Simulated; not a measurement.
**Compressing HgO: a fit and a missing row**

HgO, I4/mmm, a = 3.417 Å, c = 4.981 Å. This isn't the usual stable structure of the compound. The program: PBE+D3(BJ), PAW, 420 eV, Γ-centred 18×18×18 mesh on 2 atoms, Gaussian smearing 0.10 eV; no spin polarisation. Shape and atoms are relaxed at each volume; pressure is positive in compression.

```
V (Å³/atom) P (GPa)
     12.795        ?
     13.231    14.39
     13.668     8.65
     14.104     3.89
     14.540    -0.01
     14.976    -3.20
     15.412    -5.51
     15.994    -6.95
```

Question: Take V0 = 14.540 Å³/atom, count pressures from its P0 = -0.01 GPa, fit the third-order Birch–Murnaghan form to the other rows, and predict the missing pressure.

Answer: With the Eulerian strain f = ½[(V0/V)^(2/3) − 1] and y = (P − P0)/[3f(1 + 2f)^(5/2)], the form is the line y = B0 + 1.5 B0 (B0′ − 4) f. Rows (f, y): 0.03246, 126.4; 0.02105, 123.7; 0.01025, 120.6; -0.00975, 114.6; -0.01904, 106.1; -0.03078, 88.1. Means f = 0.0006983, y = 113.25; Σ(Δf)² = 0.003004, ΣΔfΔy = 1.619; the slope is their ratio. y = 112.9 + 539.1 f GPa, so B0 = 112.9 GPa and B0′ = 4 + 2 × (539.1)/(3 × 112.9) = 7.18. At V = 12.795, f = 0.04449, y = 136.88 and P = 22.60 GPa. The run gave 21.28 GPa, so the fit is 1.32 GPa too high, 4.7 % of the span of the series, against an rms of 0.34 GPa on the fitted rows. The row lies outside the fitted range. A fourth-order term fitted to the same rows gives P = 19.84 GPa at this row's volume (the line 22.60, the run 21.28), no gain.

Spin–orbit coupling is left out, which can shift energies with elements as heavy as these.

Wall time of the runs with 2 atoms in the input, where recorded: PBE+D3(BJ) fixed-volume relaxation (7 runs), 47 s to 3.1 min each; PBE+D3(BJ) cell relaxation, 3 min. They ran on one thread of Arm Neoverse V2. Launch command: `dft run input.yaml --threads 1 --pin off --max-ram 2560MiB --backend cpu --events-out ev --progress --plain --runs-dir out`. This isn't a like-for-like benchmark. The hosts were shared, so the times are rough. The program was a development build.
